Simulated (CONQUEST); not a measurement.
The system is TlCl.

```
Tl Cl
1.0
     3.83400    0.00000    0.00000
     0.00000    3.83400    0.00000
     0.00000    0.00000    3.83400
Tl Cl
1 1
Direct
  0.00000 0.00000 0.00000
  0.50000 0.50000 0.50000
```

- Program: CONQUEST 1.3
- Task: single point
- Functional: PBE
- Potentials or basis: PseudoDojo NC PBE, SZ, grid cutoff 120 Ha
- k mesh: 7 × 7 × 7
- Occupations: fermi-dirac, width 0.05 eV
- Spin: no spin polarisation

On this cell: pressure 2.2 GPa; largest force zero by symmetry; band gap on the k mesh 2.58 eV, direct.

The same run follows on a disturbed copy (atoms moved at random, drawn with an rms of 0.05 Å):

```
Tl Cl
1.0
     3.83400    0.00000    0.00000
     0.00000    3.83400    0.00000
     0.00000    0.00000    3.83400
Tl Cl
1 1
Direct
  0.01465 0.00856 0.01007
  0.49637 0.50706 0.50258
```

Problem. What does the disturbed cell give?

Solution. The energy moves by +1.2 meV/atom; pressure 2.2 GPa; largest force 0.057 eV/Å; band gap on the k mesh 2.58 eV, indirect (least direct gap 2.59 eV).

Forces on the atoms (eV/Å):
```
Tl  -0.052 -0.007 -0.022
Cl   0.046  0.010  0.025
```

Caveats: the atomic basis is small; spin-orbit coupling is left out, which as a rule narrows the gap of such compounds by several tenths of an eV; an odd mesh through Γ misses points on the zone boundary, where band edges often lie; the basis of atomic orbitals isn't converged, which shifts pressures, moduli and gaps.

Time and hardware: of two timed runs behind this (PBE single point), the shorter needed 6.6 s of wall time and the longer 7.3 s, on one thread of Intel Xeon Platinum 8488C (Sapphire Rapids). Launch command: `OMP_NUM_THREADS=1 Conquest`. The hosts were shared with other jobs.
